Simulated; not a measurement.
## BaTiO3 — quadrupolar parameters

The cell is a COD entry, its atoms then relaxed with PBE in this cell.

```
Ba Ti O
1.0
     3.98410    0.00000    0.00000
     0.00000    2.83705    2.84580
     0.00000   -2.83705    2.84580
Ba Ti O
1 1 3
Direct
  0.00000 0.00671 0.00671
  0.50000 0.52029 0.52029
  0.00000 0.49180 0.49180
  0.50000 0.49323 0.98419
  0.50000 0.98419 0.49323
```

Atoms are numbered from 1 in the order listed; like atoms form one site, named after its first atom.

The numbers come from a DFT calculation (PBE, plane waves and PAW, scalar-relativistic, 420 eV cutoff, Γ-centred 8×8×8 k-points, Fermi–Dirac smearing 0.02 eV).

C_Q = eQV_zz/h, which is 24.18 MHz for Q = 1 b and V_zz = 10²¹ V/m²; η = (V_xx − V_yy)/V_zz.

Ba-135: I = 3/2, Q = 153.0 mb; 49Ti: I = 7/2, Q = 247.0 mb; 17O: I = 5/2, Q = -25.58 mb. Nuclear quadrupole moments: year-2017 set (Pyykkö).

| site | atoms (order as listed) | first shell | V_xx, V_yy, V_zz (10²¹ V/m²) | η | C_Q (MHz) |
| --- | --- | --- | --- | --- | --- |
| Ba | 1 | 12 O at 2.76–2.93 Å | -0.14, -0.42, 0.55 | 0.50 | 2.04 |
| Ti | 2 | 6 O at 1.87–2.16 Å | -0.28, -0.59, 0.87 | 0.35 | 5.22 |
| O3 | 3 | 2 Ti at 2.00 Å, angle 171°; also 4 Ba at 2.76–2.93 Å | -1.39, -1.44, 2.83 | 0.02 | -1.75 |
| O4 | 4, 5 | 2 Ti at 1.87–2.16 Å, angle 174°; also 4 Ba at 2.79–2.87 Å | -0.97, -0.99, 1.96 | 0.01 | -1.21 |

At O3 and O4 V_zz points along the line of its two bonds (within 3°) in each case.

Without spin–orbit coupling (the program notes it for Ba) the gradients can shift by some per cent, and by up to a factor of two, as the program warns.

The relaxation (7 steps) took 78 s of wall time (76 s of CPU time) and 0.58 GiB at its peak, on 1 thread of Intel Xeon Platinum 8488C (Sapphire Rapids) (x86_64; 16 cores open to the job, memory cap 3.0 GiB, no GPU), a shared host with a load of 0.1 a core.
